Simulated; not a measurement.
Cs2PtI6: settings compared

input.yaml:

```yaml
crystal:
  lattice:
    - [0.0, 5.626103, 5.626103]
    - [5.626103, 0.0, 5.626103]
    - [5.626103, 5.626103, 0.0]
  atoms:
    - { symbol: I, position: [0.2392, 0.2392, 0.7608] }
    - { symbol: I, position: [0.7608, 0.7608, 0.2392] }
    - { symbol: I, position: [0.7608, 0.2392, 0.2392] }
    - { symbol: I, position: [0.2392, 0.7608, 0.7608] }
    - { symbol: I, position: [0.2392, 0.7608, 0.2392] }
    - { symbol: I, position: [0.7608, 0.2392, 0.7608] }
    - { symbol: Cs, position: [0.25, 0.25, 0.25] }
    - { symbol: Cs, position: [0.75, 0.75, 0.75] }
    - { symbol: Pt, position: [0.0, 0.0, 0.0] }
  symmetry: { tolerance: 0.0003 }
kpoints:
  mp_grid: { grid: [3, 3, 3], shift: [0, 0, 0] }
magnetization:
  spin_polarized: false
scf:
  occupations: { method: fermi_dirac }
hamiltonian:
  pseudopotentials: { kind: paw }
  xc: pbe
basis:
  ecutwfc: 420
output:
  forces: true
  stress: true
  eigenvalues: true
```

The command:

```bash
dft run input.yaml --threads 1 --pin off --max-ram 2560MiB --backend cpu --events-out ev --progress --plain --runs-dir out
```

Origin of the cell: a database entry, scaled a little.

The smearing width isn't typed, so it takes its default of 0.1 eV.

Output of this run (shortened):

```
Pseudopotentials: kind: paw
Pseudopotential: I, paw, valence charge 17, recommended cutoff 420 eV (normal), I.paw
Pseudopotential: Cs, paw, valence charge 9, recommended cutoff 420 eV (normal), Cs.paw
Pseudopotential: Pt, paw, valence charge 18, recommended cutoff 420 eV (normal), Pt.paw
Functional definition: PBE
  exchange = pbe_x(kappa = kappa, mu = beta*pi^2/3)
  correlation = pbe_c(beta = beta)
Crystal: 9 atoms, lattice volume = 356.166 Å³
Basis set: ecut = 420 eV, 6879 PW (Γ), exchange–correlation on 108×108×108 points (8 copies of the dense FFT grid, shifted against one another)
Bands: 83, of which v1, the nominal top of the filled ones, is band 69 counted from 1 (68 counted from 0)
Symmetry: 48 space group operations
Space group: Fm-3m (ITA 225), of the structure as read, at distance tolerance 2.1e-3 Å
[… 7 lines left out …]
Initial density: superposition of atomic densities (neutral atoms: chi_scale 0, normalization atom), corrected by the library's trained network
Functional: x = pbe(κ = 0.804, μ = 0.219515), c = pbe(β = 0.066725)
SCF iter   1: F=—  HF=-68949.281555 eV  Δρ=1.07e-3  dr2=5.09e-3  defer=9
SCF iter   2: F=—  HF=-68949.285770 eV  Δρ=6.70e-4  dr2=3.65e-3  defer=13
SCF iter   3: F=—  HF=-68949.285667 eV  Δρ=3.62e-4  dr2=5.09e-4  defer=4
SCF iter   4: F=—  HF=-68949.286130 eV  Δρ=1.05e-4  dr2=9.27e-5  defer=4
SCF iter   5: F=—  HF=-68949.286067 eV  Δρ=5.14e-5  dr2=2.83e-5  defer=4
SCF iter   6: F=—  HF=-68949.286076 eV  Δρ=1.64e-5  dr2=1.48e-6  defer=4
SCF iter   7: F=—  HF=-68949.286078 eV  Δρ=5.81e-6  dr2=3.64e-7  defer=4
SCF iter   8: F=-68949.286078 eV  HF=-68949.286078 eV  Δρ=2.42e-6  dr2=4.86e-8
SCF 1 converged in 8 iterations: F = -68949.286078 eV  dr2 = 4.86e-8
SCF converged after 8 iterations
Free energy (F): -68949.286078 eV
Harris-Foulkes:  -68949.286078 eV  (|F-HF|=2.52e-8)
Internal energy: -68949.266038 eV  (E = F + TS)
E sigma→0 (E₀):  -68949.276058 eV
Entropy (-TS):   -0.020040 eV (-2.227 meV/atom)
Fermi energy:    6.259753 eV
--- Per-component energies (eV) ---
  E_band       = -2743.817848
  E_kinetic    = 2057.392364
  E_local      = -17429.613295  (includes V_loc(G=0)·N_el)
  E_nonlocal   = -285.438423
  E_hartree    = 8534.922513
  E_xc         = -1379.875360
  E_vxc        = -1328.711518  (∫ρ·V_xc dr)
  E_paw        = -48483.858919  (= ΣΔE_a)
  E_vpaw       = -2827.283602  (= ΣTr[D̂ρ^β])
  E_aug_tail   = 0.000127  (compensation charges beyond the density's cutoff)
  E_ewald      = -11962.795046
  E_smearing   = -0.020040  (= −TS)
  Σ components = -68949.286078   (vs F -68949.286078, Δ=0.00e0)
--- Forces (eV/Å), atoms counted from 1 ---
  atom   1  I      0.000000     0.000000     0.105818
  atom   2  I      0.000000     0.000000    -0.105818
  atom   3  I      0.105818    -0.000000    -0.000000
  atom   4  I     -0.105818    -0.000000    -0.000000
  atom   5  I      0.000000     0.105818    -0.000000
  atom   6  I     -0.000000    -0.105818    -0.000000
  atom   7  Cs     0.000000    -0.000000    -0.000000
  atom   8  Cs     0.000000    -0.000000    -0.000000
  atom   9  Pt    -0.000000     0.000000     0.000000
  max |Σ_I F_I| component: 2.91e-17 eV/Å
--- Stress (GPa, compression-positive) ---
        1.757974       0.000000       0.000000
       -0.000000       1.757974      -0.000000
        0.000000      -0.000000       1.757974
  P = ⅓ Tr σ = 1.7580 GPa (17.580 kbar)
```

The same input was run again with these changes:

1. `kpoints.mp_grid.grid` [3, 3, 3] → [4, 4, 4]
2. `scf.algorithm` default → direct_min; `scf.lower_state_search` default → standard
3. `scf.occupations.method` fermi_dirac → methfessel_paxton; `scf.occupations.width` default → 0.3; `hamiltonian.xc` pbe → r2scan; `scf.lower_state_search` default → "off"
4. `scf.mixing.algorithm` default → msr1; `scf.mixing.beta` default → 0.2

| run | end | SCF iterations | P (GPa) | max force component (eV/Å) | moment (μB) | ΔE(σ→0) (meV/atom) |
| --- | --- | --- | --- | --- | --- | --- |
| base | converged | 8 | 1.76 | 0.106 | – | 0 |
| 1 | converged | 8 | 1.74 | 0.121 | – | -1.20 |
| 2 | converged | 6 | 1.76 | 0.106 | – | 0.00 |
| 3 | converged | 8 | 1.16 | 0.015 | – | – |
| 4 | converged | 8 | 1.76 | 0.106 | – | 0.00 |

Energies are compared only where functional, datasets, charge and starting cell are the same.

Not properties of the system: run 3 (too coarse or loose: `scf.occupations.width` = 0.3).

Caveats of the base run: no moments, though an odd count or open d shells may carry them; no spin-orbit coupling, though heavy elements are present; the k mesh is coarse if the cell is a metal.

Run 3: the cutoff lies below the datasets' advice; wide smearing.

The base run took 6.7 s on 1 thread of Arm Neoverse V2, with other jobs on the host, peak memory 0.63 GiB, from the program's own first density.
